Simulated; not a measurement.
# LiO: the effect of target pressure

LiO:

```
O Li
1.0
     2.67161    0.00000    0.00000
     0.00000    2.67161    0.00000
     0.00000    0.00000    2.13188
O Li
1 1
Cartesian
  1.3358 1.3358 1.0659
  0.0000 0.0000 0.0000
```

The cell comes from a database or a generator and needn't be the stable form of this composition.

Alike in all runs:

| Property | Result |
| --- | --- |
| Program | unnamed code |
| Task | relaxation of cell and atoms |
| Functional | r2SCAN |
| Potentials or basis | built-in PAW |
| Cutoff | 500 eV (not typed: the program's choice for these potentials) |
| k mesh | 10 × 10 × 12 |
| Occupations | fermi-dirac, width 0.05 eV |
| Spin | no spin polarisation |

Each run relaxes the cell or the atoms first.

```csv
target pressure,relaxed volume (Å³/atom)
0 GPa,7.15
2 GPa,7.02
5 GPa,?
10 GPa,6.62
20 GPa,6.24
30 GPa,5.95
```

Problem. What does the run with target pressure 5 GPa give?

Solution. Relaxed volume 6.86 Å³/atom.

Worked out: In Murnaghan's law V^(-B') rises as a straight line in P. The other rows fit best with B' = 3.9, V0 = 7.15 Å³/atom and B0 = 112 GPa, which gives 6.86 Å³/atom at 5 GPa, against the run's 6.86.

Caveats: the plane-wave basis is chosen anew once the cell has moved, so the energies of steps on either side of that aren't comparable; an odd number of electrons without spin polarisation forces a metal; a magnetic or distorted state may lie lower; the PAW data sets come from PBE, with cores solved anew for the run's functional, which leaves a small shift of forces and pressure; the volume moved by over 15 % (some runs).

Cost: 6 timed runs behind this (r2SCAN cell relaxation; inputs of 2 atoms) took 13 to 15 s of wall time each (median 14 s), on 2 threads of Arm Neoverse V1. Launch command: `dft run input.yaml --threads 2 --pin off --max-ram 5632MiB --backend cpu --events-out ev --progress --plain --runs-dir out`. The hosts were shared, and the program was a development build.
